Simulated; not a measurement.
MnRh, DFT, LDA, PAW with the program's default frozen-core files, scalar-relativistic, run on 1 thread of Arm Neoverse N1 on a shared host.

Structure from Materials Project entry mp-417 (possibly hypothetical), not relaxed further. The listed cell was then made from it by scaling, straining or moving an atom.

Command: `dft run input.yaml --threads 1 --pin off --max-ram 3072MiB --backend cpu --events-out ev --progress --plain --runs-dir out`

```yaml
crystal:
  lattice:
    - [2.9865726119, 0.0, 0.0]
    - [0.0, 2.9865726119, 0.0]
    - [0.0, 0.0, 2.9865726119]
  atoms:
    - { symbol: Mn, position: [0.0, 0.0, 0.0], spin: 4.0 }
    - { symbol: Rh, position: [0.5, 0.5, 0.5], spin: 1.0 }
magnetization:
  spin_polarized: true
kpoints:
  mp_grid: { grid: [11, 11, 11] }
scf:
  occupations: { method: fermi_dirac, width: 0.05 }
hamiltonian:
  xc: lda
  pseudopotentials: { kind: paw }
output:
  forces: true
  stress: true
  eigenvalues: true
  efg: { contact_densities: true }
  write_density: true
  write_potential: true
  elf: true
  volumetric_format: npy
```

How large is the problem that the program sets up?

56 irreducible k-points, 485 plane waves at Γ, 23 bands.

Estimate the wall time.

14 s of wall time for 12 SCF iterations. Times on shared machines scatter by tens of per cent.

And the same cell and mesh by all-electron LAPW, asked for forces, stress, eigenvalues, on the same hardware?

58 s.
